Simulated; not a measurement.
**Calculated with an electronic-structure code: Ag, single run**

The input file (plane waves):

```yaml
crystal:
  lattice:
    - [0.0, 2.10584658, 2.10584658]
    - [2.10584658, 0.0, 2.10584658]
    - [2.10584658, 2.10584658, 0.0]
  atoms:
    - { symbol: Ag, position: [0.0, 0.0, 0.0] }
  symmetry: { tolerance: 0.0003 }
kpoints:
  mp_grid: { grid: [7, 7, 7], shift: [0, 0, 0] }
magnetization:
  spin_polarized: false
scf:
  occupations: { method: methfessel_paxton, width: 0.0293 }
  NELM: 400
  max_iter: 75
hamiltonian:
  pseudopotentials: { kind: paw }
  xc: r2scan
basis:
  ecutwfc: 500
output:
  forces: true
  stress: true
  eigenvalues: true
```

The command:

```bash
dft run input.yaml --threads 1 --pin off --max-ram 2560MiB --backend cpu --events-out ev --progress --plain --runs-dir out
```

Origin of the cell: a database entry, scaled a little.

Output:

```
Error: YAML parse error: error: line 15 column 3: unknown field `NELM`, expected one of max_iter, algorithm, n_extra_bands, self_checks, convergence, lower_state_search, omitted_lower_state_checks, lower_solution_reach, mixing, occupations, eigensolver, initial_density, exx
  --> <input>:15:3
   |
13 | scf:
14 |   occupations: { method: methfessel_paxton, width: 0.0293 }
15 |   NELM: 400
   |   ^ unknown field `NELM`, expected one of max_iter, algorithm, n_extra_bands, self_checks, convergence, lower_state_search, omitted_lower_state_checks, lower_solution_reach, mixing, occupations, eigensolver, initial_density, exx
16 |   max_iter: 75
17 | hamiltonian:
   |
```

Problem. What went wrong?

Solution. It holds a keyword of another program: `scf.NELM` typed as 400. The program refused the input.

The run behind this lasted 0.01 s of wall time on one thread of Arm Neoverse V2. The host was shared, so the time is rough. The program was a development build.
